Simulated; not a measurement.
Li₃BrO: what symmetry allows forces and stress to be

```
Li Br O
1.0
     4.14953    0.04056    0.04056
     0.04056    4.14953   -0.04056
     0.04056   -0.04056    4.14953
Li Br O
3 1 1
Direct
  0.50023 0.00835 0.02170
  0.97830 0.49977 0.00835
  0.99165 0.02170 0.49977
  0.51863 0.48137 0.48137
  0.01119 0.98881 0.98881
```

The calculation used DFT PBEsol, scalar-relativistic, plane waves, PAW.

Settings: cutoff 420 eV, Γ-centred mesh 6×6×6 on the computed 5-atom cell, Gaussian smearing of 0.02 eV; no spin polarisation.

This distorted cell has space group R3, with 3 operations.

Without a calculation: in which directions can each atom feel a force?

A force must be left unchanged by every operation that keeps its atom in place, so it lies in the space that those operations leave fixed. Atoms that the group maps onto each other feel forces of one size.
| atom | site symmetry | operations at the site | equivalent to atom | allowed force (Cartesian) |
| --- | --- | --- | --- | --- |
| Li1 | 1 | 1 | 1 | any direction |
| Li2 | 1 | 1 | 1 | any direction |
| Li3 | 1 | 1 | 1 | any direction |
| Br4 | 3. | 3 | 4 | along (-0.58, 0.58, 0.58) |
| O5 | 3. | 3 | 5 | along (-0.58, 0.58, 0.58) |

That leaves 5 independent force components of 15, tied by 1 condition that the forces sum to zero, so 4 remain. A relaxation in this cell that keeps the symmetry moves the atoms in these directions alone.

And the stress tensor?

It must be invariant under the point group, which leaves 2 independent components: xx = yy, xx = zz, yy = zz, xz = xy. Further linear relations between components hold in this frame.

Do the computed values obey this?

Yes. Forces (eV/Å):
```
Li1 -0.067 -0.122 -0.204
Li2  0.204  0.067 -0.122
Li3  0.122 -0.204  0.067
Br4 -0.070  0.070  0.070
O5  -0.190  0.190  0.190
```

Stress (GPa, compression positive, xx yy zz yz xz xy): -5.73 -5.73 -5.73 0.78 -0.78 -0.78. The program imposes the same operations on density, forces and stress, so this confirms the analysis and is no independent test of the calculation.

Run time: the PBEsol single point behind this (5 atoms in its input) took 6.7 s of wall time on one thread (processor not recorded). The command was `dft run input.yaml --threads 1 --pin off --max-ram 1331MiB --backend cpu --events-out ev --progress --plain --runs-dir out`. The program was a development build.
